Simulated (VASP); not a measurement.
# Bi2Se in VASP: settings compared

One slab, Bi2Se, is run at these levels: PBE, PBE+TS; tasks: relaxation of the atoms.

Everything below comes from runs of VASP 6.6.1. Logs are shortened: lines on timing, memory, paths and dates and some standing lists are left out, and cuts for length are marked.

### Step 1. The undisturbed slab

The cell holds a slab with vacuum, 6 atoms: a = 4.255 Å, b = 4.255 Å, c = 34.498 Å, α = 90.00°, β = 90.00°, γ = 87.16°.

### Step 2. Relaxation of the atoms, PBE (the (0 0 1) slab of BiSe, cut from the database cell, not relaxed)

File INCAR:

```
PREC = Accurate ; ENCUT = 520
EDIFF = 1E-6 ; ISMEAR = 0
SIGMA = 0.05 ; LREAL = False
LASPH = True ; NELM = 80
ALGO = Normal ; ISIF = 2
LWAVE = False ; LCHARG = False
LDIPOL = True ; IDIPOL = 3
DIPOL = 0.5 0.5 0.500 ; GGA = PE
IBRION = 2 ; NSW = 40
EDIFFG = -0.005
```

File KPOINTS:

```
regular mesh
0
Gamma
  5 5 1
```

File POSCAR:

```
Bi2Se
1.0
    4.2553693368      0.0000000000      0.0000000000
    0.2110064524      4.2501346413      0.0000000000
    0.0000000000      0.0000000000     34.4981279000
Bi Se
4 2
Selective dynamics
Direct
    0.3035169926      0.3035169926      0.2174031015  F F F
    0.0214351598      0.0214351598      0.4508325189  F F F
    0.4659930687      0.4659930687      0.5491674811  T T T
    0.1839112359      0.1839112359      0.7825968985  T T T
    0.4968376873      0.4968376873      0.4677856787  F F F
    0.9905905412      0.9905905412      0.5322143213  T T T
```

Potentials or basis: VASP PAW PBE potentials, release 64 (Bi_d, Se).

Command:

```
$ cat potpaw_PBE.64/Bi_d/POTCAR potpaw_PBE.64/Se/POTCAR > POTCAR
$ mpirun -np 1 vasp_std > vasp.out
```

OUTCAR:

```text
PREC = Accurate
   ENCUT = 520
   EDIFF = 1E-6
   ISMEAR = 0
   LREAL = False
   LASPH = True
   NELM = 80
   ISIF = 2
   GGA = PE
   IBRION = 2
   NSW = 40
   EDIFFG = -0.005

 ion  position               nearest neighbor table
   1  0.304  0.304  0.217-
   2  0.021  0.021  0.451-   6 2.81   5 2.99   5 3.00   5 3.00   5 3.29
   3  0.466  0.466  0.549-   5 2.81   6 2.99   6 3.00   6 3.00   6 3.29
   4  0.184  0.184  0.783-
   5  0.497  0.497  0.468-   3 2.81   2 2.99   2 3.00   2 3.00   2 3.29
   6  0.991  0.991  0.532-   2 2.81   3 2.99   3 3.00   3 3.00   3 3.29

  LATTYP: Found a base centered orthorhombic cell.
 ALAT       =     5.8669000000
 B/A-ratio  =     1.0508786582
 C/A-ratio  =     5.8801288415

  Lattice vectors:

 A1 = (  -0.2110064524,  -4.2501346413,   0.0000000000)
 A2 = (   4.2553693368,   0.0000000000,   0.0000000000)
 A3 = (   0.0000000000,   0.0000000000,  34.4981279000)

Analysis of symmetry for initial positions (statically):
=====================================================================
 Subroutine PRICEL returns:
 Original cell was already a primitive cell.

 Routine SETGRP: Setting up the symmetry group for a
 base centered orthorhombic supercell.

 Subroutine GETGRP returns: Found  4 space group operations
 (whereof  2 operations were pure point group operations)
 out of a pool of  8 trial point group operations.

The static configuration has the point symmetry C_1h.
 The point group associated with its full space group is C_2h.

Analysis of symmetry for dynamics (positions and initial velocities):
=====================================================================
 Subroutine PRICEL returns:
 Original cell was already a primitive cell.

 Routine SETGRP: Setting up the symmetry group for a
 base centered orthorhombic supercell.

 Subroutine GETGRP returns: Found  4 space group operations
 (whereof  2 operations were pure point group operations)
 out of a pool of  8 trial point group operations.

The dynamic configuration has the point symmetry C_1h.
 The point group associated with its full space group is C_2h.

Analysis of constrained symmetry for selective dynamics:
=====================================================================
 Subroutine PRICEL returns:
 Original cell was already a primitive cell.

 Routine SETGRP: Setting up the symmetry group for a
 base centered orthorhombic supercell.

 Subroutine GETGRP returns: Found  2 space group operations
 (whereof  2 operations were pure point group operations)
 out of a pool of  8 trial point group operations.

The constrained configuration has the point symmetry C_1h.

 Subroutine INISYM returns: Found  2 space group operations
 (whereof  2 operations are pure point group operations),
 and found     1 'primitive' translations

----------------------------------------------------------------------------------------

                                     Primitive cell

  volume of cell :     623.9294

  direct lattice vectors                    reciprocal lattice vectors
     4.255369337  0.000000000  0.000000000     0.234997228 -0.011666908  0.000000000
     0.211006452  4.250134641  0.000000000     0.000000000  0.235286664  0.000000000
     0.000000000  0.000000000 34.498127900     0.000000000  0.000000000  0.028987080

  length of vectors
     4.255369337  4.255369337 34.498127900     0.235286664  0.235286664  0.028987080

  position of ions in fractional coordinates (direct lattice)
     0.303516993  0.303516993  0.217403101
     0.021435160  0.021435160  0.450832519
     0.465993069  0.465993069  0.549167481
     0.183911236  0.183911236  0.782596899
     0.496837687  0.496837687  0.467785679
     0.990590541  0.990590541  0.532214321

  ion indices of the primitive-cell ions
[... 37 lines left out ...]
  0.200000  0.000000  0.000000      4.000000
  0.400000  0.000000  0.000000      4.000000
  0.200000  0.200000  0.000000      2.000000
  0.400000  0.200000  0.000000      4.000000
 -0.400000  0.200000  0.000000      4.000000
 -0.200000  0.200000  0.000000      2.000000
  0.400000  0.400000  0.000000      2.000000
 -0.400000  0.400000  0.000000      2.000000
   k-points           NKPTS =      9   k-points in BZ     NKDIM =      9   number of bands    NBANDS=     43
   number of dos      NEDOS =    301   number of ions     NIONS =      6
   total plane-waves  NPLWV = 276480
   dimension x,y,z NGX =    32 NGY =   32 NGZ =  270
   dimension x,y,z NGXF=    64 NGYF=   64 NGZF=  540
   ions per type =               4   2
   NGX,Y,Z   is equivalent  to a cutoff of  12.50, 12.50, 13.01 a.u.
   NGXF,Y,Z  is equivalent  to a cutoff of  25.00, 25.00, 26.02 a.u.
 SYSTEM =  unknown system
   PREC   = accura    normal or accurate (medium, high low for compatibility)
   ISTART =      0    job   : 0-new  1-cont  2-samecut
   ICHARG =      2    charge: 1-file 2-atom 10-const
   ISPIN  =      1    spin polarized calculation?
   LNONCOLLINEAR =      F non collinear calculations
   LSORBIT =      F    spin-orbit coupling
   LASPH  =      T    aspherical Exc in radial PAW
   ENCUT  =  520.0 eV  38.22 Ry    6.18 a.u.   7.91  7.91 64.14*2*pi/ulx,y,z
   NELM   =     80;   NELMIN=  2; NELMDL= -5     # of ELM steps
   EDIFF  = 0.1E-05   stopping-criterion for ELM
   LREAL  =      F    real-space projection
   EDIFFG = -.5E-02   stopping-criterion for IOM
   NSW    =     40    number of steps for IOM
   IBRION =      2    ionic relax: 0-MD 1-quasi-New 2-CG
   NFREE  =      1    steps in history (QN), initial steepest desc. (CG)
   ISIF   =      2    stress and relaxation
   ISYM   =      2    0-nonsym 1-usesym 2-fastsym
   POTIM  = 0.5000    time-step for ionic-motion
   TEBEG  =    0.0;   TEEND  =   0.0 temperature during run
   PSTRESS=    0.0 pullay stress
   NELECT =      72.0000    total number of electrons
   NUPDOWN=      -1.0000    fix difference up-down
   EMIN   =  10.00;   EMAX   =-10.00  energy-range for DOS
   EFERMI =   0.00;   METHOD = LEGACY
   ISMEAR =     0;   SIGMA  =   0.05  broadening in eV -4-tet -1-fermi 0-gaus
   EFERMI_NEDOS =   21; number of points for ismear=-14 and -15
   IALGO  =     38    algorithm
   IMIX   =      4    mixing-type and parameters
     AMIX     =   0.40;   BMIX     =  1.00
     AMIX_MAG =   1.60;   BMIX_MAG =  1.00
  volume/ion in A,a.u.               =     103.99       701.75
  Fermi-wavevector in a.u.,A,eV,Ry     =   0.797028  1.506165  8.643161  0.635254
  Thomas-Fermi vector in A             =   1.903666
   LORBIT       =      0    0 simple, 1 ext, 2 COOP (PROOUT), +10 PAW based schemes
   GGA     = PE    functional components
   LHFCALC =     F    Hartree Fock is set to
   AEXX    =    0.0000 exact exchange contribution
   IVDW    =     0    specifies the selected vdW correction
   LEPSILON=     F    determine dielectric tensor
   LRPA    =     F    only Hartree local field effects (RPA)
 conjugate gradient relaxation of ions
 non-spin polarized calculation
 Gauss-broadening in eV      SIGMA  =   0.05
  energy-cutoff  :      520.00
  volume of cell :      623.93
 maximum number of plane-waves:     16869
   NGX = 15   NGY = 15   NGZ =129

--------------------------------------- Ionic step        1  -------------------------------------------

 number of electron      71.9999991 magnetization

 Free energy of the ion-electron system (eV)
  ---------------------------------------------------
  ext. energy  EPLUGINS =         0.00000000
  ---------------------------------------------------
  free energy    TOTEN  =       -18.25226101 eV

  energy without entropy =      -18.23013195  energy(sigma->0) =      -18.24119648

------------------------ aborting loop because EDIFF is reached ----------------------------------------

  FORCE on cell =-STRESS in cart. coord.  units (eV):
  Direction    XX          YY          ZZ          XY          YZ          ZX
  --------------------------------------------------------------------------------------
  -------------------------------------------------------------------------------------
  Total       -6.5832318     -6.3894849      1.6429708     -1.9512446      0.1764128      0.1853888
  in kB      -16.9049640    -16.4074448      4.2189554     -5.0105664      0.4530073      0.4760567
  external PRESSURE =      -9.6978178 kB  Pullay stress =       0.0000000 kB
[... 101 lines left out ...]
  FREE ENERGIE OF THE ION-ELECTRON SYSTEM (eV)
  ---------------------------------------------------
  free  energy   TOTEN  =       -18.3120047505 eV

  energy  without entropy=      -18.2867630312  energy(sigma->0) =      -18.29938389

[... ionic steps 4 to 13 ...]

--------------------------------------- Ionic step       14  -------------------------------------------

 number of electron      71.9999984 magnetization

------------------------ aborting loop because EDIFF is reached ----------------------------------------
[... 69 lines left out ...]
  FREE ENERGIE OF THE ION-ELECTRON SYSTEM (eV)
  ---------------------------------------------------
  free  energy   TOTEN  =       -18.3373757042 eV

  energy  without entropy=      -18.3134046247  energy(sigma->0) =      -18.32539016

 dipolmoment           0.000000      0.000000     -0.000229 electrons x Angstroem

--------------------------------------- Ionic step       16  -------------------------------------------

 number of electron      71.9999983 magnetization

 dipolmoment           0.000000      0.000000      0.000093 electrons x Angstroem

 Free energy of the ion-electron system (eV)
  ---------------------------------------------------
  ext. energy  EPLUGINS =         0.00000000
  ---------------------------------------------------
  free energy    TOTEN  =       -18.33748823 eV

  energy without entropy =      -18.31337580  energy(sigma->0) =      -18.32543201

 E-fermi :  -1.3292     XC(G=0):  -4.1410

 val. band max:       -1.3466980396   @ k =   0.2000   0.0000   0.0000
 cond. band min:      -1.3245167387   @ k =   0.4000   0.0000   0.0000
 fundamental gap:      0.0221813009
 Fermi energy:        -1.3291734156

 k-point     1 :       0.0000    0.0000    0.0000
  band No.  band energies     occupation
      1     -24.9672      2.00000
      2     -24.9605      2.00000
      3     -24.9242      2.00000
      4     -24.9236      2.00000
      5     -24.9021      2.00000
      6     -24.9008      2.00000
[... 403 lines left out ...]
     42       1.2147      0.00000
     43       1.4346      0.00000

------------------------ aborting loop because EDIFF is reached ----------------------------------------

 vacuum level on the upper side and lower side of the slab       (xc-potential included)        -0.089        -0.086

  FORCE on cell =-STRESS in cart. coord.  units (eV):
  Direction    XX          YY          ZZ          XY          YZ          ZX
  --------------------------------------------------------------------------------------
  -------------------------------------------------------------------------------------
  Total       -7.0879991     -6.9318761     -0.3162398     -1.5723307     -0.0327598     -0.0344265
  in kB      -18.2011471    -17.8002416     -0.8120665     -4.0375601     -0.0841233     -0.0884033
  external PRESSURE =     -12.2711518 kB  Pullay stress =       0.0000000 kB
[... 21 lines left out ...]
  FREE ENERGIE OF THE ION-ELECTRON SYSTEM (eV)
  ---------------------------------------------------
  free  energy   TOTEN  =       -18.3374882291 eV

  energy  without entropy=      -18.3133757998  energy(sigma->0) =      -18.32543201

 reached required accuracy - stopping structural energy minimisation

 vacuum level on the upper side and lower side of the slab         3.366         3.368
```

Wall time 48 min (1 thread of Intel Xeon Platinum 8488C (Sapphire Rapids), shared host); peak memory 0.7 GiB.

What came out:

```
Free energy               : -18.3375 eV
Energy gained by relaxing : 14.2 meV/atom
Ionic steps               : 16
Band gap on the k mesh    : none (metal or under the smearing width)
```

The path:
| step | energy change (eV) | largest force (eV/Å) | pressure (GPa) |
| --- | --- | --- | --- |
| 1 | 0.0000 | 0.6872 | -0.97 |
| 2 | -0.0209 | 0.6338 | -1.01 |
| 3 | -0.0597 | 0.5089 | -1.09 |
| 4 | -0.0591 | 0.3155 | -1.21 |
| 5 | -0.0698 | 0.3987 | -1.16 |
| 6 | -0.0701 | 0.4166 | -1.15 |
| 7 | -0.0739 | 0.3814 | -1.18 |
| 8 | -0.0774 | 0.3206 | -1.25 |
| 9 | -0.0774 | 0.3241 | -1.26 |
| 10 | -0.0789 | 0.3253 | -1.25 |
| 11 | -0.0811 | 0.3249 | -1.23 |
| 12 | -0.0825 | 0.3286 | -1.23 |
| 13 | -0.0850 | 0.3372 | -1.23 |
| 14 | -0.0851 | 0.3392 | -1.23 |
| 15 | -0.0851 | 0.3390 | -1.23 |
| 16 | -0.0852 | 0.3416 | -1.23 |

Final structure:
```
CELL_PARAMETERS angstrom
4.25537 0.00000 0.00000
0.21101 4.25013 0.00000
0.00000 0.00000 34.49813
ATOMIC_POSITIONS crystal
Bi 0.30352 0.30352 0.21740
Bi 0.02144 0.02144 0.45083
Bi 0.49139 0.49139 0.55109
Bi 0.18481 0.18481 0.78216
Se 0.49684 0.49684 0.46779
Se 0.02271 0.02271 0.53898
```

Levels at points of the mesh, in eV from the Fermi level:
| k point | band 33 | band 34 | band 35 | band 36 | band 37 | band 38 | band 39 | band 40 |
| --- | --- | --- | --- | --- | --- | --- | --- | --- |
| (0.00, 0.00, 0.00) | -1.00 | -0.65 | -0.65 | 1.29 | 1.29 | 1.36 | 1.36 | 1.79 |

Caveat: spin-orbit coupling is left out, which moves the levels of the heavy elements; without dispersion, layers of such crystals drift apart on relaxing, which shifts levels and gaps; volumes and pressures include the vacuum.

### Step 3. Relaxation of the atoms, PBE+TS (the (0 0 1) slab of BiSe, cut from the database cell, not relaxed)

File INCAR:

```
PREC = Accurate
ENCUT = 520
EDIFF = 1E-6
ISMEAR = 0
SIGMA = 0.05
LREAL = F
LASPH = T
NELM = 80
ALGO = Normal
ISIF = 2
LWAVE = F
LCHARG = F
LDIPOL = T
IDIPOL = 3
DIPOL = 0.5 0.5 0.500
GGA = PE
IVDW = 2
IBRION = 2
NSW = 60
EDIFFG = -0.02
```

File KPOINTS:

```
Automatic mesh
0
Gamma
  5 5 1
```

POSCAR is that of step 2.

Potentials or basis: VASP PAW PBE potentials, release 64 (Bi_d, Se).

Command:

```
$ cat potpaw_PBE.64/Bi_d/POTCAR potpaw_PBE.64/Se/POTCAR > POTCAR
$ mpirun -np 1 vasp_std > vasp.out
```

Wall time 1.6 h (1 thread of Intel Xeon Platinum 8488C (Sapphire Rapids), shared host); peak memory 0.78 GiB.

The run converged. Its results:

```yaml
Free_energy: -19.0731 eV
Energy_gained_by_relaxing: 15.0 meV/atom
Ionic_steps: 15
Band_gap_on_the_k_mesh: none (metal or under the smearing width)
Hirshfeld_charges: Bi -0.02, +0.17, +0.20; Se -0.16, -0.18 e
Dispersion_energy_per_atom: -0.123 eV
```

Step by step:
| step | energy change (eV) | largest force (eV/Å) | pressure (GPa) |
| --- | --- | --- | --- |
| 1 | 0.0000 | 0.7028 | -1.01 |
| 2 | -0.0217 | 0.6543 | -1.04 |
| 3 | -0.0618 | 0.5424 | -1.12 |
| 4 | -0.0601 | 0.3588 | -1.22 |
| 5 | -0.0717 | 0.4436 | -1.17 |
| 6 | -0.0720 | 0.4607 | -1.16 |
| 7 | -0.0764 | 0.4196 | -1.20 |
| 8 | -0.0796 | 0.3723 | -1.25 |
| 9 | -0.0780 | 0.4204 | -1.36 |
| 10 | -0.0802 | 0.3683 | -1.29 |
| 11 | -0.0820 | 0.3698 | -1.29 |
| 12 | -0.0853 | 0.3740 | -1.26 |
| 13 | -0.0856 | 0.3759 | -1.25 |
| 14 | -0.0879 | 0.3814 | -1.26 |
| 15 | -0.0900 | 0.3901 | -1.26 |

Final structure:
```yaml
crystal:
  lattice:
    - [4.25537, 0.00000, 0.00000]
    - [0.21101, 4.25013, 0.00000]
    - [0.00000, 0.00000, 34.49813]
  atoms:
    - { symbol: Bi, position: [0.30352, 0.30352, 0.21740] }
    - { symbol: Bi, position: [0.02144, 0.02144, 0.45083] }
    - { symbol: Bi, position: [0.49484, 0.49484, 0.55070] }
    - { symbol: Bi, position: [0.18464, 0.18464, 0.78158] }
    - { symbol: Se, position: [0.49684, 0.49684, 0.46779] }
    - { symbol: Se, position: [0.02520, 0.02520, 0.53931] }
```

Levels at points of the mesh, in eV from the Fermi level:
| k point | band 34 | band 35 | band 36 | band 37 | band 38 | band 39 |
| --- | --- | --- | --- | --- | --- | --- |
| (0.00, 0.00, 0.00) | -0.65 | -0.65 | 1.29 | 1.29 | 1.36 | 1.36 |

Caveat: atom-pairwise D2, TS and ULG terms overbind metals; spin-orbit coupling is left out, which moves the levels of the heavy elements.
